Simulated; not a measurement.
**Calculated gradients around a point defect for ZrO2 with an O vacancy**

Defect: an O vacancy, neutral cell, 23 atoms; a supercell of ZrO2 (fluorite type, Fm-3m) built from a COD entry (the entry's cell lengths or inner coordinates differ somewhat from later room-temperature determinations), with all atoms left at the host's positions.

```
Zr O
1.0
     0.00000    5.07000    5.07000
     5.07000    0.00000    5.07000
     5.07000    5.07000    0.00000
Zr O
8 15
Direct
  0.00000 0.00000 0.00000
  0.00000 0.00000 0.50000
  0.00000 0.50000 0.00000
  0.00000 0.50000 0.50000
  0.50000 0.00000 0.00000
  0.50000 0.00000 0.50000
  0.50000 0.50000 0.00000
  0.50000 0.50000 0.50000
  0.12500 0.12500 0.62500
  0.12500 0.62500 0.12500
  0.12500 0.62500 0.62500
  0.62500 0.12500 0.12500
  0.62500 0.12500 0.62500
  0.62500 0.62500 0.12500
  0.62500 0.62500 0.62500
  0.37500 0.37500 0.37500
  0.37500 0.37500 0.87500
  0.37500 0.87500 0.37500
  0.37500 0.87500 0.87500
  0.87500 0.37500 0.37500
  0.87500 0.37500 0.87500
  0.87500 0.87500 0.37500
  0.87500 0.87500 0.87500
```

Sites (sets of like atoms) are named by element and the number of their first atom in this list.

The vacancy sits at fractional position (0.1250, 0.1250, 0.1250).

Computed with an electronic-structure code: DFT, PBE, plane waves and PAW, scalar-relativistic, collinear spin, 420 eV cutoff, Γ-centred 3×3×3 k-points, Fermi–Dirac smearing 0.01 eV. Start moments as typed (μB): 0.5 0.5 0.5 0 0.5 0 0 0 0 0 0 0 0 0 0 0 0 0 0 0 0 0 0 by atom.

V_zz is the principal component of the electric field gradient with the largest magnitude, η = (V_xx − V_yy)/V_zz and C_Q = eQV_zz/h.

Moments used: Q(91Zr) = -176.0 mb; Q(17O) = -25.58 mb.

(1) What gradients do the nuclei at and around the defect feel?

Answers

(1) The start moments die out, and the cell ends without spin.

```tsv
site	atoms alike	distance (Å)	to the next image (Å)	V_zz (10²¹ V/m²)	η	C_Q (MHz)
Zr1	4	2.20	5.52	3.67	0.00	-15.6
O17	6	2.54	5.67	1.08	0.53	-0.667
O9	6	3.59	3.59	0.13	0.27	-0.083
Zr4	4	4.20	4.20	0.032	0.00	-0.138
O16	1	4.39	4.39	0.00	–	0
O23	1	4.39	4.39	0.00	–	0
O15	1	5.07	5.07	0.00	–	0
```

In the pure host every site is cubic and has no gradient, so all of these come from the defect and its images; values under about 0.05 can also be numerical noise.

The defect repeats with the cell of 23 atoms, so it feels its images. O9, Zr4, O16, O23 and O15 lie about as near to a second image as to the first, so V_zz and η there (zeros too) aren't those beside a lone defect. This high-symmetry form of ZrO2 is unstable when cold, to shifts of the oxygen columns, towards the tetragonal form. The symmetry of the cell holds that distortion back, wholly or in part, and it would change the field gradients, the more the larger the distortion. Without spin–orbit coupling (the program notes it for Zr) the gradients can shift by some per cent, and by up to a factor of two as the program warns. The cell keeps the host's lattice, and with the defect in it the PBE pressure is 5 GPa.  The neighbours have not yet relaxed around the defect (largest force 0.67 eV/Å), and relaxing can change the values around it severalfold.

The run behind this (23 atoms in its input) needed 47 s on one thread of Arm Neoverse V2. The command was `dft run input.yaml --threads 1 --pin off --max-ram 3072MiB --backend cpu --events-out ev --progress --plain --runs-dir out`. The machine was shared, so the time is rough. The program was a development build.
